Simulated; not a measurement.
# MnPt (P4/mmm): a series of runs

One crystal, MnPt, is run at these levels: PBEsol; tasks: single point.

Everything below comes from runs of the program. Logs are shortened: lines on timing, memory, paths and dates and some standing lists are left out, and cuts for length are marked.

## 1. The crystal as given

Symmetry: P4/mmm, No. 123, tetragonal system. Conventional cell: a = 2.830 Å, b = 2.830 Å, c = 3.660 Å, α = 90.00°, β = 90.00°, γ = 90.00°. Around Pt (site symmetry 4/mmm) lie 8 Mn at 2.71 Å and 4 Pt at 2.83 Å. Mn (site symmetry 4/mmm) has 8 Pt at 2.71 Å and 4 Mn at 2.83 Å as nearest neighbours.

## 2. Single point, PBEsol, collinear spin, ferromagnetic start

Input file input.yaml:

```yaml
crystal:
  lattice:
    - [2.83, 0.0, 0.0]
    - [0.0, 2.83, 0.0]
    - [0.0, 0.0, 3.66]
  atoms:
    - { symbol: Pt, position: [0.5, 0.5, 0.5] }
    - { symbol: Mn, position: [0.0, 0.0, 0.0], spin: 4.0 }
hamiltonian:
  xc: pbesol
  pseudopotentials: { kind: paw }
magnetization:
  spin_polarized: true
  initial_magnetization: 4.0
  spin_locking: { lock_magnetization: hard }
kpoints:
  mp_grid: { grid: [8, 8, 6] }
scf:
  occupations: { method: fermi_dirac, width: 0.05 }
  lower_state_search: "off"
output:
  forces: true
  stress: true
  eigenvalues: true
```

Potentials or basis: built-in PAW.

Started as:

```console
$ dft run input.yaml --threads 2 --pin off --max-ram 5632MiB --backend cpu --events-out ev --progress --plain --runs-dir out
```

The program printed:

```text
Warning: output.stress: scf.convergence.dr2_threshold = 1e-7 eV (the SCF's general default) is looser than the 2e-10 eV advised for a printed stress (1e-10 eV for each atom of the cell: 2). What an SCF threshold leaves in a stress goes as its square root, and in the free energy as the threshold itself, and one threshold admits the most on a small cell: of the crystals measured, under no hybrid functional and no lock of the moments, on runs that ended without the residual-converged pass, on stresses that held no estimate of that error, the worst erred by over 100 MPa in a component at 1e-7 eV an atom and by under 5 at 1e-10. Set scf.convergence.dr2_threshold to 2e-10 eV or tighter. The threshold is an SCF's pass mark: one that does not reach it within its budget of iterations ends unconverged, or closes short of it on a stop that the run arms, and scf.convergence.dr2_threshold's page says what that costs each kind of run
Warning: RAYON_NUM_THREADS=2 ignored (pool sized by the plan → 2); use --threads N
Engine: dft, aarch64-unknown-linux-gnu
Pseudopotentials: kind: paw
Pseudopotential: Pt, paw, valence charge 18, recommended cutoff 420 eV (normal), Pt.paw
Pseudopotential: Mn, paw, valence charge 15, recommended cutoff 420 eV (normal), Mn.paw
Functional definition: PBEsol
  exchange = pbesol_x
  correlation = pbesol_c
Crystal: 2 atoms, lattice volume = 29.313 Å³
Basis set: ecut = 420 eV, 545 PW (Γ), exchange–correlation on 40×40×50 points (8 copies of the dense FFT grid, shifted against one another)
Bands: 23, of which v1, the nominal top of the filled ones, is band 17 counted from 1 (16 counted from 0)
Symmetry: 16 space group operations
Space group: P4/mmm (ITA 123), of the structure as read, at distance tolerance 3.1e-5 Å
Magnetic group: BNS 123.339 (UNI 999), of the structure as read, at distance tolerance 3.1e-5 Å
k-points: 60 of 384
Non-local potential: Pt, projectors of the file, l = 0: 3, l = 1: 2, l = 2: 2, l = 3: 1
Non-local potential: Mn, projectors of the file, l = 0: 3, l = 1: 2, l = 2: 3, l = 3: 1
PAW form: soft (Blöchl's): semilocal exchange-correlation on the pseudo side does not see the compensation charge
PAW frozen core: Pt, regenerated for the run's functional, and the local potential with it (the file was generated under x = pbe(κ = 0.804, μ = 0.2195149727645171), c = pbe(β = 0.06672455060314922))
PAW frozen core: Mn, regenerated for the run's functional, and the local potential with it (the file was generated under x = pbe(κ = 0.804, μ = 0.2195149727645171), c = pbe(β = 0.06672455060314922))
PAW one-centre angular grid: Pt, 590 points (default); XC on 64 Gauss nodes
PAW one-centre angular grid: Mn, 590 points (default); XC on 64 Gauss nodes
Initial density: superposition of atomic densities (chi_scale 0.1, normalization cell)
Starting moments: Σ|m| = 4 μB on 1 of 2 sites
Initial wavefunctions: pseudopotential atomic-orbital guess
Functional: x = pbesol(κ = 0.804, μ = 0.12345679012345678), c = pbesol(β = 0.046)
SCF iter   1: F=—  HF=-16254.293879 eV  |F-HF|=—  |Δ(HF+E_count)|=         —  Δρ=1.20e-1 (↑5.48e-2 ↓1.20e-1)  dr2=1.37e1  dr2_m=3.59e-1  M=4.000 μB ∫|m|=4.003 μB  β_m=0.30  ethr=3.10e-3  ⟨swp⟩=4.5  Hψ=10102  notcnv=0
preconditioner: auto → none  [metal: Δε(μ)=0.013 eV  Ē_g=10.382 eV  σ=0.050 eV  W_gap=0.07  n_scr=6 (ndim 8)  ℏωp=28.3 eV  f_vac=0.000  D(μ)=2.81/eV (n_scr^D=36)  sad-step TF]
SCF iter   2: F=—  HF=-16253.074296 eV  |F-HF|=—  |Δ(HF+E_count)|=    1.22e0  Δρ=4.02e-2 (↑4.02e-2 ↓3.24e-2)  dr2=8.64e-1  dr2_m=1.01e-1  M=4.000 μB ∫|m|=4.018 μB  β_m=0.32  ethr=3.10e-3  ⟨swp⟩=2.9  Hψ=5604  notcnv=0  defer=111
SCF iter   3: F=—  HF=-16252.913002 eV  |F-HF|=—  |Δ(HF+E_count)|=   1.61e-1  Δρ=1.55e-2 (↑1.01e-2 ↓1.55e-2)  dr2=4.38e-2  dr2_m=2.46e-2  M=4.000 μB ∫|m|=4.035 μB  β_m=0.37  ethr=2.62e-3  ⟨swp⟩=2.4  Hψ=4929  notcnv=0  defer=120
SCF iter   4: F=—  HF=-16252.969208 eV  |F-HF|=—  |Δ(HF+E_count)|=   5.62e-2  Δρ=8.34e-3 (↑6.18e-3 ↓8.34e-3)  dr2=7.38e-3  dr2_m=9.15e-3  M=4.000 μB ∫|m|=4.051 μB  β_m=0.56  ethr=1.33e-4  ⟨swp⟩=2.2  Hψ=4232  notcnv=0  defer=137
SCF iter   5: F=—  HF=-16253.002274 eV  |F-HF|=—  |Δ(HF+E_count)|=   3.31e-2  Δρ=1.49e-3 (↑1.02e-3 ↓1.49e-3)  dr2=1.03e-3  dr2_m=2.71e-4  M=4.000 μB ∫|m|=4.078 μB  β_m=0.78  ethr=2.24e-5  ⟨swp⟩=2.0  Hψ=5128  notcnv=0  defer=140
SCF iter   6: F=—  HF=-16253.002512 eV  |F-HF|=—  |Δ(HF+E_count)|=   2.38e-4  Δρ=4.36e-4 (↑4.36e-4 ↓2.02e-4)  dr2=3.81e-5  dr2_m=2.14e-5  M=4.000 μB ∫|m|=4.083 μB  β_m=0.83  ethr=3.12e-6  ⟨swp⟩=2.3  Hψ=3680  notcnv=0  defer=136
SCF iter   7: F=—  HF=-16253.002528 eV  |F-HF|=—  |Δ(HF+E_count)|=   1.59e-5  Δρ=1.28e-4 (↑1.28e-4 ↓7.43e-5)  dr2=4.85e-6  dr2_m=1.52e-6  M=4.000 μB ∫|m|=4.085 μB  β_m=0.82  ethr=1.15e-7  ⟨swp⟩=2.4  Hψ=4348  notcnv=0  defer=136
SCF iter   8: F=—  HF=-16253.002528 eV  |F-HF|=—  |Δ(HF+E_count)|=   1.28e-8  Δρ=4.97e-5 (↑4.60e-5 ↓4.97e-5)  dr2=3.06e-6  dr2_m=6.50e-8  M=4.000 μB ∫|m|=4.085 μB  β_m=0.78  ethr=1.47e-8  ⟨swp⟩=2.1  Hψ=3737  notcnv=0  defer=136
iter 9 met the thresholds in force, and the SCF goes on: an eigenvalue changes by 1.14 meV, over its tolerance of 0.50 meV (output.eigenvalues, Limitations)
SCF iter   9: F=-16253.002527 eV  HF=-16253.002527 eV  |F-HF|=4.22e-8  |Δ(HF+E_count)|=   3.95e-7  Δρ=1.29e-5 (↑3.49e-6 ↓1.29e-5)  dr2=5.34e-8  dr2_m=1.40e-8  M=4.000 μB ∫|m|=4.085 μB  β_m=0.86  ethr=3.03e-10  ⟨swp⟩=6.0  Hψ=11312  notcnv=0
iter 10 met the thresholds in force, and the SCF goes on: an eigenvalue changes by 0.53 meV, over its tolerance of 0.50 meV (output.eigenvalues, Limitations)
SCF iter  10: F=-16253.002527 eV  HF=-16253.002527 eV  |F-HF|=8.45e-9  |Δ(HF+E_count)|=   2.96e-9  Δρ=4.97e-6 (↑4.97e-6 ↓1.73e-6)  dr2=9.25e-9  dr2_m=1.35e-9  M=4.000 μB ∫|m|=4.085 μB  β_m=1.00  ethr=1.62e-10  ⟨swp⟩=1.9  Hψ=7843  notcnv=0
Mixer restart at iter 10: flushing history
SCF iter  11: F=-16253.002527 eV  HF=-16253.002527 eV  |F-HF|=3.68e-7  |Δ(HF+E_count)|=   4.72e-8  Δρ=1.79e-5 (↑1.79e-5 ↓1.52e-5)  dr2=3.79e-7  dr2_m=2.41e-9  M=4.000 μB ∫|m|=4.085 μB  β_m=1.00  ethr=2.80e-11  ⟨swp⟩=2.1  Hψ=4533  notcnv=0  κ⁻¹=1.0e0(r=1)
SCF iter  12: F=-16253.002527 eV  HF=-16253.002527 eV  |F-HF|=1.80e-9  |Δ(HF+E_count)|=   4.76e-8  Δρ=1.37e-6 (↑1.37e-6 ↓8.46e-7)  dr2=2.04e-9  dr2_m=2.57e-11  M=4.000 μB ∫|m|=4.085 μB  ethr=2.80e-11  ⟨swp⟩=1.9  Hψ=8283  notcnv=0
SCF 1 converged in 12 iterations: F = -16253.002527 eV  dr2 = 2.04e-9
SCF converged after 12 iterations
Stability checked in part: among states of this total moment the steps that led to this state did not find it unstable. No probe was made; neither looks for a lower state of another moment (fixed_total_moment; see scf.lower_state_search)
an eigenvalue changed by more than its tolerance at an iteration that met the thresholds in force, so the SCF went on 2 times, its first undamped step at iteration 10: the last check found none over its tolerance
Magnetization: 4.0000 μB (18.5000 up, 14.5000 down)
Absolute magnetization: 4.0859 μB (∫|ρ↑−ρ↓|, with the PAW one-centre terms)
Spin contamination: 0.0907 ħ² per cell (⟨S²⟩ above its minimum at these occupations)
Per-site moments (μB) at R_I (Å): [(0.3237421917143852, 1.1185787683205417), (3.5973925131001994, 1.1185787683205417)]
Free energy (F): -16253.002527 eV
Harris-Foulkes:  -16253.002527 eV  (|F-HF|=1.80e-9)
Internal energy: -16252.986694 eV  (E = F + TS)
E sigma→0 (E₀):  -16252.994610 eV
Entropy (-TS):   -0.015834 eV (-7.917 meV/atom)
Fermi energy:    19.222964 (↑ 19.130247, ↓ 19.315682) eV
--- Per-component energies (eV) ---
  E_band       = -375.297406
  E_kinetic    = 939.032658
  E_local      = -3343.409133  (includes V_loc(G=0)·N_el)
  E_nonlocal   = 450.336033
  E_hartree    = 1308.902504
  E_xc         = -372.342902
  E_vxc        = -446.322180  (∫ρ·V_xc dr)
  E_paw        = -10589.416918  (= ΣΔE_a)
  E_vpaw       = -592.737952  (= ΣTr[D̂ρ^β])
  E_aug_tail   = 0.000173  (compensation charges beyond the density's cutoff)
  E_ewald      = -4646.545741
  E_core_change = 0.456631  (= ΣΔE_core)
  E_smearing   = -0.015834  (= −TS)
  E_closure    = 0.000000  (closes the sum)
  Σ components = -16253.002527   (vs F -16253.002527, Δ=0.00e0)
--- Forces (eV/Å), atoms counted from 1 ---
  atom   1  Pt     0.00000000    -0.00000000     0.00000000
  atom   2  Mn    -0.00000000     0.00000000     0.00000000
  max |Σ_I F_I| component: 8.07e-29 eV/Å
--- Stress (GPa, compression-positive) ---
       -5.744513       0.000000       0.000000
        0.000000      -5.744513       0.000000
        0.000000       0.000000      -6.610331
  P = ⅓ Tr σ = -6.0331 GPa (-60.331 kbar)
--- Band table (eV; the first three rows and the last of 120) ---
  k-point 0 ↑: bands = ["-79.3472", "-61.4063", "-33.5130", "-33.4659", "-33.4659", "-30.2482", "-30.2204", "-30.2204", "9.8848", "13.2001", "13.3427", "15.9860", "15.9860", "16.6885", "17.3105", "17.9579", "18.8464", "19.1961", "19.1961", "22.0989", "29.5100", "29.6441", "29.6441"]
  k-point 1 ↑: bands = ["-79.3472", "-61.4063", "-33.5129", "-33.4653", "-33.4653", "-30.2524", "-30.2211", "-30.2211", "10.2468", "13.3516", "13.4680", "16.1140", "16.1140", "16.4960", "17.4039", "17.8111", "18.7354", "18.8414", "18.8414", "20.5494", "30.4140", "30.4140", "31.4713"]
  k-point 2 ↑: bands = ["-79.3471", "-61.4063", "-33.5128", "-33.4640", "-33.4640", "-30.2608", "-30.2225", "-30.2225", "11.1951", "13.6458", "13.7757", "16.0567", "16.4906", "16.4906", "17.4236", "17.6626", "18.0619", "18.0619", "18.1891", "18.4415", "32.3841", "32.3841", "34.3024"]
  k-point 59 ↓: bands = ["-79.1237", "-57.4910", "-33.3904", "-33.3904", "-33.2410", "-26.4910", "-26.4910", "-26.4417", "13.8632", "14.7971", "14.7971", "17.7826", "17.7870", "18.4434", "18.4434", "19.6525", "21.2701", "22.2892", "26.3225", "27.0202", "27.0202", "28.3253", "28.3253"]
```

Run time: 4.1 s. Hardware: 2 threads of Arm Neoverse V1, shared host; peak memory 0.34 GiB.

Results:

```
Free energy     : -16253.0025 eV
Pressure        : -6.0 GPa
Net moment      : 4.00 μB per cell
Absolute moment : 4.09 μB per cell
Site moments    : Pt +0.32; Mn +3.60 μB
```

Caveat: the total moment is fixed, so each spin has its own Fermi level; the PAW data sets come from PBE, with cores solved anew for the run's functional, which leaves a small shift of forces and pressure; the thresholds are loose for stress. Spin-orbit coupling is left out, which matters for the levels of Pt.

## 3. Single point, PBEsol, collinear spin, ferromagnetic start

Edit input.yaml of step 2 so:

```diff
@@ -7,3 +7,3 @@
     - { symbol: Pt, position: [0.5, 0.5, 0.5] }
-    - { symbol: Mn, position: [0.0, 0.0, 0.0], spin: 4.0 }
+    - { symbol: Mn, position: [0.0, 0.0, 0.0], spin: 5.0 }
 hamiltonian:
@@ -13,3 +13,3 @@
   spin_polarized: true
-  initial_magnetization: 4.0
+  initial_magnetization: 5.0
   spin_locking: { lock_magnetization: hard }
@@ -24 +24,5 @@
   eigenvalues: true
+  write_density: true
+  write_potential: true
+  elf: true
+  volumetric_format: npy
```

Potentials or basis: built-in PAW.

Started as:

```console
$ dft run input.yaml --threads 2 --pin off --max-ram 5632MiB --backend cpu --events-out ev --progress --plain --runs-dir out
```

Wall time 3.8 s (2 threads of Arm Neoverse V1, shared host); peak memory 0.34 GiB.

It converged, with:

| Property | Result |
| --- | --- |
| Free energy | -16252.6734 eV |
| Pressure | 5.1 GPa |
| Net moment | 5.00 μB per cell |
| Absolute moment | 5.00 μB per cell |
| Site moments | Pt +0.58; Mn +4.12 μB |

Stress tensor (GPa, compression positive):
```
 7.85  0.00  0.00
 0.00  7.85  0.00
 0.00  0.00 -0.50
```

Caveat: the total moment is fixed, so each spin has its own Fermi level; the PAW data sets come from PBE, with cores solved anew for the run's functional, which leaves a small shift of forces and pressure; the thresholds are loose for stress.

## 4. Single point, PBEsol, collinear spin, ferromagnetic start

Input file input.yaml:

```yaml
crystal:
  lattice:
    - [2.83, 0.0, 0.0]
    - [0.0, 2.83, 0.0]
    - [0.0, 0.0, 3.66]
  atoms:
    - { symbol: Pt, position: [0.5, 0.5, 0.5] }
    - { symbol: Mn, position: [0.0, 0.0, 0.0], spin: 6.0 }
hamiltonian:
  xc: pbesol
  pseudopotentials: { kind: paw }
magnetization:
  spin_polarized: true
  initial_magnetization: 6.0
  spin_locking: { lock_magnetization: hard }
kpoints:
  mp_grid: { grid: [8, 8, 6] }
scf:
  occupations: { method: fermi_dirac, width: 0.05 }
  lower_state_search: "off"
output:
  forces: true
  stress: true
  eigenvalues: true
```

Potentials or basis: built-in PAW.

Started as:

```console
$ dft run input.yaml --threads 2 --pin off --max-ram 5632MiB --backend cpu --events-out ev --progress --plain --runs-dir out
```

The program printed:

```text
Warning: output.stress: scf.convergence.dr2_threshold = 1e-7 eV (the SCF's general default) is looser than the 2e-10 eV advised for a printed stress (1e-10 eV for each atom of the cell: 2). What an SCF threshold leaves in a stress goes as its square root, and in the free energy as the threshold itself, and one threshold admits the most on a small cell: of the crystals measured, under no hybrid functional and no lock of the moments, on runs that ended without the residual-converged pass, on stresses that held no estimate of that error, the worst erred by over 100 MPa in a component at 1e-7 eV an atom and by under 5 at 1e-10. Set scf.convergence.dr2_threshold to 2e-10 eV or tighter. The threshold is an SCF's pass mark: one that does not reach it within its budget of iterations ends unconverged, or closes short of it on a stop that the run arms, and scf.convergence.dr2_threshold's page says what that costs each kind of run
Warning: RAYON_NUM_THREADS=2 ignored (pool sized by the plan → 2); use --threads N
[... 7 set-up lines as earlier in the session ...]
Crystal: 2 atoms, lattice volume = 29.313 Å³
Basis set: ecut = 420 eV, 545 PW (Γ), exchange–correlation on 40×40×50 points (8 copies of the dense FFT grid, shifted against one another)
Bands: 24, of which v1, the nominal top of the filled ones, is band 17 counted from 1 (16 counted from 0)
[... 2 set-up lines as earlier in the session ...]
Magnetic group: BNS 123.339 (UNI 999), of the structure as read, at distance tolerance 3.1e-5 Å
k-points: 60 of 384
[... 8 set-up lines as earlier in the session ...]
Starting moments: Σ|m| = 6 μB on 1 of 2 sites
[... 2 set-up lines as earlier in the session ...]
SCF iter   1: F=—  HF=-16251.241401 eV  |F-HF|=—  |Δ(HF+E_count)|=         —  Δρ=1.63e-1 (↑7.03e-2 ↓1.63e-1)  dr2=6.53e0  dr2_m=3.19e0  M=6.000 μB ∫|m|=6.000 μB  β_m=0.30  ethr=3.10e-3  ⟨swp⟩=4.7  Hψ=10591  notcnv=0
preconditioner: auto → none  [metal: Δε(μ)=0.056 eV  Ē_g=9.158 eV  σ=0.050 eV  W_gap=0.27  n_scr=6 (ndim 8)  ℏωp=28.3 eV  f_vac=0.000  D(μ)=1.22/eV (n_scr^D=6)  sad-step TF]
[... 20 lines left out ...]
Magnetization: 6.0000 μB (19.5000 up, 13.5000 down)
Absolute magnetization: 6.0000 μB (∫|ρ↑−ρ↓|, with the PAW one-centre terms)
Spin contamination: 0.0063 ħ² per cell (⟨S²⟩ above its minimum at these occupations)
Per-site moments (μB) at R_I (Å): [(1.0378755578029535, 1.1185787683205417), (4.384292026384079, 1.1185787683205417)]
Free energy (F): -16251.163683 eV
Harris-Foulkes:  -16251.163683 eV  (|F-HF|=1.12e-9)
Internal energy: -16251.151547 eV  (E = F + TS)
E sigma→0 (E₀):  -16251.157615 eV
Entropy (-TS):   -0.012136 eV (-6.068 meV/atom)
Fermi energy:    20.071505 (↑ 22.179998, ↓ 17.963012) eV
--- Per-component energies (eV) ---
  E_band       = -369.090229
  E_kinetic    = 940.810703
  E_local      = -3350.478386  (includes V_loc(G=0)·N_el)
  E_nonlocal   = 454.904581
  E_hartree    = 1314.090765
  E_xc         = -372.785349
  E_vxc        = -446.924540  (∫ρ·V_xc dr)
  E_paw        = -10591.604925  (= ΣΔE_a)
  E_vpaw       = -595.582353  (= ΣTr[D̂ρ^β])
  E_aug_tail   = 0.000173  (compensation charges beyond the density's cutoff)
  E_ewald      = -4646.545741
  E_core_change = 0.456631  (= ΣΔE_core)
  E_smearing   = -0.012136  (= −TS)
  E_closure    = 0.000000  (closes the sum)
  Σ components = -16251.163683   (vs F -16251.163683, Δ=0.00e0)
--- Forces (eV/Å), atoms counted from 1 ---
  atom   1  Pt     0.00000000    -0.00000000     0.00000000
  atom   2  Mn    -0.00000000     0.00000000     0.00000000
  max |Σ_I F_I| component: 9.27e-29 eV/Å
--- Stress (GPa, compression-positive) ---
       19.999507       0.000000       0.000000
        0.000000      19.999507       0.000000
        0.000000       0.000000      17.916304
  P = ⅓ Tr σ = 19.3051 GPa (193.051 kbar)
--- Band table (eV; the first three rows and the last of 120) ---
  k-point 0 ↑: bands = ["-79.3027", "-61.4809", "-33.4879", "-33.4855", "-33.4855", "-30.3254", "-30.3254", "-30.3010", "9.5974", "12.9932", "13.1948", "15.8544", "15.8544", "16.5551", "17.1371", "17.8998", "18.6955", "19.0963", "19.0963", "21.8184", "29.2929", "29.3367", "29.3367", "35.3366"]
  k-point 1 ↑: bands = ["-79.3026", "-61.4809", "-33.4879", "-33.4849", "-33.4849", "-30.3262", "-30.3262", "-30.3054", "9.9660", "13.1334", "13.3244", "15.9840", "15.9840", "16.3551", "17.2308", "17.7506", "18.5836", "18.7310", "18.7310", "20.2871", "30.1189", "30.1189", "31.2408", "34.6264"]
  k-point 2 ↑: bands = ["-79.3026", "-61.4809", "-33.4876", "-33.4836", "-33.4836", "-30.3276", "-30.3276", "-30.3141", "10.9438", "13.3711", "13.6455", "15.8963", "16.3683", "16.3683", "17.3316", "17.4893", "17.9301", "17.9301", "17.9935", "18.2891", "32.1150", "32.1150", "34.0163", "34.0832"]
  k-point 59 ↓: bands = ["-78.7360", "-56.8631", "-32.9857", "-32.9857", "-32.8444", "-25.9024", "-25.9024", "-25.7904", "14.2496", "15.1753", "15.1753", "18.1564", "18.2841", "18.9784", "18.9784", "20.0723", "21.7528", "22.7799", "26.6857", "27.5054", "27.5054", "28.7922", "28.7922", "28.8308"]
```

It took 4.4 s on 2 threads of Arm Neoverse V1, shared host; peak memory 0.34 GiB.

Results:

```
Free energy     : -16251.1637 eV
Pressure        : 19.3 GPa
Net moment      : 6.00 μB per cell
Absolute moment : 6.00 μB per cell
Site moments    : Pt +1.04; Mn +4.38 μB
```

Stress tensor (GPa, compression positive):
```
20.00  0.00  0.00
 0.00 20.00  0.00
 0.00  0.00 17.92
```

Caveat: the total moment is fixed, so each spin has its own Fermi level; the PAW data sets come from PBE, with cores solved anew for the run's functional, which leaves a small shift of forces and pressure; the thresholds are loose for stress. Spin-orbit coupling is left out, which matters for the levels of Pt.

## 5. Single point, PBEsol, collinear spin, ferromagnetic start

Edit input.yaml of step 4 so:

```diff
@@ -7,3 +7,3 @@
     - { symbol: Pt, position: [0.5, 0.5, 0.5] }
-    - { symbol: Mn, position: [0.0, 0.0, 0.0], spin: 6.0 }
+    - { symbol: Mn, position: [0.0, 0.0, 0.0], spin: 8.0 }
 hamiltonian:
@@ -13,3 +13,3 @@
   spin_polarized: true
-  initial_magnetization: 6.0
+  initial_magnetization: 8.0
   spin_locking: { lock_magnetization: hard }
```

Started as:

```console
$ dft run input.yaml --threads 2 --pin off --max-ram 5632MiB --backend cpu --events-out ev --progress --plain --runs-dir out
```

Run time: 3.3 s. Hardware: 2 threads of Arm Neoverse V1, shared host; peak memory 0.34 GiB.

The run converged. Its results:

```
Free energy     : -16244.5831 eV
Pressure        : 64.6 GPa
Net moment      : 8.00 μB per cell
Absolute moment : 8.00 μB per cell
Site moments    : Pt +2.01; Mn +4.84 μB
```

Stress tensor (GPa, compression positive):
```
60.10  0.00  0.00
 0.00 60.10  0.00
 0.00  0.00 73.73
```

Caveat: the pressure on the cell as given is tens of GPa; the total moment is fixed, so each spin has its own Fermi level; the PAW data sets come from PBE, with cores solved anew for the run's functional, which leaves a small shift of forces and pressure; the thresholds are loose for stress.

## 6. The runs side by side

```csv
fixed moment (μB),pressure (GPa),moment (μB)
4.0,-6.0,4.00
5.0,5.1,5.00
6.0,19.3,6.00
8.0,64.6,8.00
```

Alike in all rows: task single point; level PBEsol; potentials or basis built-in PAW; spin collinear, ferromagnetic start; cell as given; k mesh 8 × 8 × 6; cutoff (eV) 420; smearing fermi-dirac 0.05 eV.

Caveats: the total moment is fixed, so each spin has its own Fermi level; the PAW data sets come from PBE, with cores solved anew for the run's functional, which leaves a small shift of forces and pressure; the thresholds are loose for stress; the pressure on the cell as given is tens of GPa (some runs).

Total energies depend on the potentials used, so only differences within one code and one set of settings carry meaning.
